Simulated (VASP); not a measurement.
Runs of VASP 6.6.1 on ZrN. Symmetry: Fm-3m, No. 225, cubic system. The conventional cell has a = 4.600 Å, b = 4.600 Å, c = 4.600 Å, α = 90.00°, β = 90.00°, γ = 90.00°. Around Zr (site symmetry m-3m) lie 6 N at 2.30 Å. N (site symmetry m-3m) is surrounded by 6 Zr at 2.30 Å. 

```csv
task,level,potentials or basis,spin,U,fixed moment (μB),cell,k mesh,cutoff (eV),smearing,LDAUTYPE,hund's J,mesh quality,gap on the mesh (eV),pressure (GPa),moment (μB)
band structure,SCAN+MBD-FI+U,"VASP PAW PBE potentials, release 64 (Zr_sv, N)",off,"Zr d U = 5.3 eV, J = 1.0 eV",-,as given,10 × 10 × 10,520,gaussian 0.01 eV,1,1,not flagged,-,6.1,-
single point,revPBE+D2,"VASP PAW PBE potentials, release 64 (Zr_sv, N_s)","collinear, ferromagnetic start",-,2,"atoms moved at random, drawn with an rms of 0.02 Å",10 × 10 × 10,400,gaussian 0.01 eV,-,-,not flagged,-,21.3,2.00
single point,PBE,"VASP PAW PBE potentials, release 64 (Zr_sv_GW, N_GW)",off,-,-,as given,6 × 6 × 6,450,gaussian 0.02 eV,-,-,coarse,none,-,-
atomic charges,vdW-DF-cx,"VASP PAW PBE potentials, release 64 (Zr_sv, N_s)","collinear, ferromagnetic start, SOC",-,-,as given,7 × 7 × 7,400,fermi-dirac 0.1 eV,-,-,not flagged,-,-5.7,(a)
single point,PBE,"VASP PAW PBE potentials, release 64 (Zr_sv_GW, N_GW)",off,-,-,as given,5 × 5 × 5,500,gaussian 0.02 eV,-,-,coarse,none,-2.1,-
```

**Question.** Estimate the missing entries.

**Answer.** (a) 0.00.

Caveats: some runs use coarse meshes; the PAW data sets were made with another functional, which shifts forces and pressure a little (some runs); the cutoff is under 1.25 times the usual one of these potentials, so pressure, stress and relaxed cells hold a basis-set (Pulay) error (some runs); U without spin polarisation on a metal has little footing (some runs); pairwise dispersion overbinds metals, which lowers pressure and volume (some runs); the moment is held away from its start (some runs); the total moment is fixed, so each spin has its own Fermi level (some runs).

A k mesh can miss the band edges, and rows without SOC leave out spin-orbit coupling on Zr.

A gap of «none» marks a metal or a gap under the smearing width.

Run times: 5 timed runs behind this (inputs of 2 atoms) took 4.6 s to 3.8 min of wall time each (median 70 s), on one MPI rank of various Intel Xeon processors. Of these: PBE single point (2 runs), 4.6 to 7.2 s each; revPBE+D2 single point, 3.8 min. This isn't a like-for-like benchmark. The hosts were shared, so the times are rough.
